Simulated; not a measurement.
The system is CaFe2P2.

```
CELL_PARAMETERS angstrom
-1.92750 1.92750 4.99250
1.92750 -1.92750 4.99250
1.92750 1.92750 -4.99250
ATOMIC_POSITIONS crystal
Fe 0.25000 0.75000 0.50000
Fe 0.75000 0.25000 0.50000
Ca 0.00000 0.00000 0.00000
P 0.63570 0.63570 0.00000
P 0.36430 0.36430 0.00000
```

Base run:

| Property | Result |
| --- | --- |
| Program | unnamed code |
| Functional | PBE |
| Potentials or basis | built-in PAW |
| Cutoff | 420 eV (not typed: the program's choice for these potentials) |
| k mesh | 8 × 8 × 8 |
| Occupations | fermi-dirac, width 0.05 eV |
| Spin | collinear spin, ferromagnetic start |
| Starting moments | [3.75, 3.75, 0.0, 0.0, 0.0] μB |
| Fixed moment | 7.5 μB |

Its results: pressure 20.5 GPa; site moments Fe +2.83; Ca +0.19; P +0.23 μB; largest force 2.181 eV/Å.

**Question.** After a change of settings the same cell gave: pressure 5.9 GPa; site moments Fe +1.99; Ca +0.07; P +0.02 μB; largest force 1.164 eV/Å. Which change was it?
A. fixed moment from 7.5 μB to 1.5 μB; moments at the start from [3.75, 3.75, 0.0, 0.0, 0.0] to [0.75, 0.75, 0.0, 0.0, 0.0]
B. fixed moment from 7.5 μB to 3 μB; moments at the start from [3.75, 3.75, 0.0, 0.0, 0.0] to [1.5, 1.5, 0.0, 0.0, 0.0]
C. fixed moment from 7.5 μB to 4.5 μB; moments at the start from [3.75, 3.75, 0.0, 0.0, 0.0] to [2.25, 2.25, 0.0, 0.0, 0.0]
D. fixed moment from 7.5 μB to 12 μB; moments at the start from [3.75, 3.75, 0.0, 0.0, 0.0] to [6.0, 6.0, 0.0, 0.0, 0.0]

**Answer.** C.

Caveats: the total moment is fixed, so each spin has its own Fermi level; only a ferromagnetic start was run, and an antiferromagnetic order may lie lower in energy; forces of over 1 eV/Å show positions far from the minimum, so gaps and moduli don't describe the material at rest; the thresholds are loose for stress.

Timing: 7 timed runs behind this (PBE single point; inputs of 5 atoms) needed 9.7 to 15 s of wall time each (median 14 s), on 2 threads of Arm Neoverse V2. Launch command: `dft run input.yaml --threads 2 --pin off --max-ram 5632MiB --backend cpu --events-out ev --progress --plain --runs-dir out`. The hosts were shared, and the program was a development build.
